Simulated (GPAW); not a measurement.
Runs of GPAW 26.7.0 on Co. It takes space group P6_3/mmc (No. 194, hexagonal). Conventional cell: a = 2.472 Å, b = 2.472 Å, c = 4.021 Å, α = 90.00°, β = 90.00°, γ = 120.00°. Around Co (site symmetry -6m2) lie 12 Co at 2.47 Å. 

| task | level | potentials or basis | U | cell | maxiter | optimizer | fmax | max steps | band path | other keys | gap on the mesh (eV) | pressure (GPa) | moment (μB) | V0 of scaled cells (Å³/atom) | B0 (GPa) |
| --- | --- | --- | --- | --- | --- | --- | --- | --- | --- | --- | --- | --- | --- | --- | --- |
| relaxation of cell and atoms | PBE+D4 | GPAW PAW data sets (gpaw-data 1.2.1), pw | - | relaxed | 150 | FIRE | 0.02 eV/Å | 100 | - | - | none | 0.2 | (b) | - | - |
| band structure | TASK | GPAW PAW data sets (gpaw-data 1.2.1), pw | - | as given | 150 | - | - | - | GMKGALHA,LM,KH | - | - | 7.0 | 3.74 | - | - |
| band structure | LDA+U | the program's PAW data sets (release 1.2.1) made for this functional, pw | Co d U = 6.2 eV | as given | 150 | - | - | - | GMKGALHA,LM,KH | - | - | -2.0 | (a) | - | - |
| single point | PBE | GPAW PAW data sets (gpaw-data 1.2.1), pw | - | as given | 50 | - | - | - | - | several, not listed | none | 3.7 | 3.07 | - | - |
| equation of state | PBE | JTH PAW 2.0, PBE, pw | - | as given | 150 | - | - | - | - | - | - | - | - | 10.83 | (c) |
| band structure | SCAN | GPAW PAW data sets (gpaw-data 1.2.1), pw | - | as given | 150 | - | - | - | GMKGALHA,LM,KH | - | - | -3.0 | 3.52 | - | - |
| band structure | PBEsol | PAW data sets generated in the run's folder for this functional, pw | - | as given | 150 | - | - | - | GMKGALHA,LM,KH | - | - | -6.4 | 3.07 | - | - |
| band structure | PBE | GPAW PAW data sets (gpaw-data 1.2.1), pw | - | as given | 150 | - | - | - | GMKGALHA,LM,KH | - | - | 3.7 | 3.07 | - | - |
| equation of state | BEEF-vdW | GPAW PAW data sets (gpaw-data 1.2.1), pw | - | as given | 150 | - | - | - | - | - | - | - | - | (d) | 196 |

Alike in all rows: spin collinear, ferromagnetic start; k mesh 9 × 9 × 5; cutoff (eV) 600; smearing fermi-dirac 0.05 eV.

Fill in the values left out.

(a) 4.00; (b) 3.06; (c) 220; (d) 11.18.

Caveats: the PAW data sets were made with another functional, which shifts forces and pressure a little (some runs); the cell was scaled at fixed shape and fractional positions, which overstates the stiffness of a crystal with free parameters, most of all of layers and chains (some runs); each step starts from the last one's moments, so a moment once lost doesn't come back (some runs); the real-space grid changes only in steps as the cell moves (some runs); pairwise dispersion overbinds metals, which lowers pressure and volume (some runs); the U is typed as a test and isn't derived for this compound (some runs); the program truncates these outside data sets (some runs).

A gap of «none» marks a metal or a gap under the smearing width.

Timing: 9 timed runs behind this (inputs of 2 atoms) needed 23 s to 5.4 min of wall time each (median 2.5 min), on one thread of Arm Neoverse V1 or Arm Neoverse V2. Among them: PBE single point, 23 s; PBEsol band structure, 52 s; LDA+U band structure, 97 s; PBE+D4 cell relaxation, 2.7 min; SCAN band structure, 2.9 min; PBE equation of state, 5.4 min. This isn't a like-for-like benchmark. The hosts were shared, so the times are rough.
